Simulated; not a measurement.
Crystal: LiPb.

```
Pb Li
1.0
     2.49350    1.43962    2.06267
    -2.49350    1.43962    2.06267
     0.00000   -2.87925    2.06267
Pb Li
1 1
Direct
  0.00000 0.00000 0.00000
  0.50000 0.50000 0.50000
```

Base run:

| Quantity | Value |
| --- | --- |
| Program | unnamed code |
| Functional | LDA |
| Potentials or basis | all-electron LAPW, scalar-relativistic |
| Cutoff | 150 eV |
| Density cutoff | 599 eV |
| Basis error allowed | 0.001 eV/atom |
| k mesh | 8 × 8 × 8 |
| Occupations | fermi-dirac, width 0.05 eV |
| Spin | no spin polarisation |

Its results: pressure -2.3 GPa.

Q: After a change of settings the same cell gave: pressure 2.9 GPa. Which change was it?
A. functional from LDA to BLYP
B. functional from LDA to PBEsol
C. functional from LDA to PBEsol; k mesh from 8 × 8 × 8 to 6 × 6 × 6

A: A.

BLYP binds less tightly than LDA, so the same cell stands under more pressure.

Not every run made on this cell is shown here.

Wall time of the runs with 2 atoms in the input: PBEsol band structure (2 runs), 6.9 to 13 s each; LDA band structure, 12 s; BLYP band structure, 12 s. They ran on one thread of Arm Neoverse V1. Each time covers all that its run computed. The hosts were shared, and the program was a development build.
